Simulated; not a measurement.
## LaS: frozen-core PAW against all-electron methods

```
La S
1.0
     0.00000    2.96583    2.83337
     2.96583    0.00000    2.83337
     2.96583    2.96583    0.00000
La S
1 1
Cartesian
  0.0000 0.0000 0.0000
  2.9658 2.9658 2.8334
```

Atoms are numbered in the order listed.

Conventional cell: a = 4.194 Å, b = 4.194 Å, c = 5.667 Å, α = 90.00°, β = 90.00°, γ = 90.00°. La (atom 1) is surrounded by 6 S at 2.83 to 2.97 Å. S (atom 2) has 6 La at 2.83 to 2.97 Å as nearest neighbours.

The cell is COD entry 9008660, as deposited and not checked against the literature; nothing was relaxed. It is an old determination, and later ones may differ. The listed cell was then made from it by scaling, straining or moving an atom.

No spin–orbit coupling, which matters for the heavy atoms here.

Methods: DFT, PBE, PAW with the program's default frozen-core files, scalar-relativistic; DFT, PBE, all-electron PAW with datasets made for the crystal, scalar-relativistic; DFT, PBE, all-electron LAPW, scalar-relativistic.

For PAW: a Γ-centred 9×9×9 k mesh, Fermi–Dirac smearing of 0.03 eV, cutoff 420 eV, no spin polarisation. The crystal-made all-electron datasets (AE datasets) take a cutoff of 280 eV at this cell. LAPW targets a basis error of 0.5 meV/atom. The runs share mesh, smearing and spin set-up. Plane-wave (PAW) pressures include the program's estimate of the Pulay term.

Stress and pressure are positive in compression.

The change that made this cell: z strained by -3 % at fixed volume.

No spin–orbit coupling: at heavy atoms the gradients can be off by tens of per cent for that reason.

In a metal, gradients converge slowly with the k mesh: the values move by tens of per cent from one mesh to another, at times in sign, so only the comparison on one mesh counts.

```csv
quantity,PAW,AE datasets,LAPW
pressure (GPa),2.19,2.22,2.22
stress xx (GPa),-0.94,-0.92,-0.92
stress zz (GPa),8.47,8.50,8.50
field gradient Vzz at La1 (10²¹ V/m²),-7.76,-7.85,–
field gradient Vzz at S2 (10²¹ V/m²),-2.18,-2.18,–
```

PAW's pressure differs from the LAPW value by -0.03 GPa.

Time and hardware: 3 timed runs behind this (inputs of 2 atoms) needed 4 to 16 s of wall time each, on one thread (processor not recorded). The program was a development build.
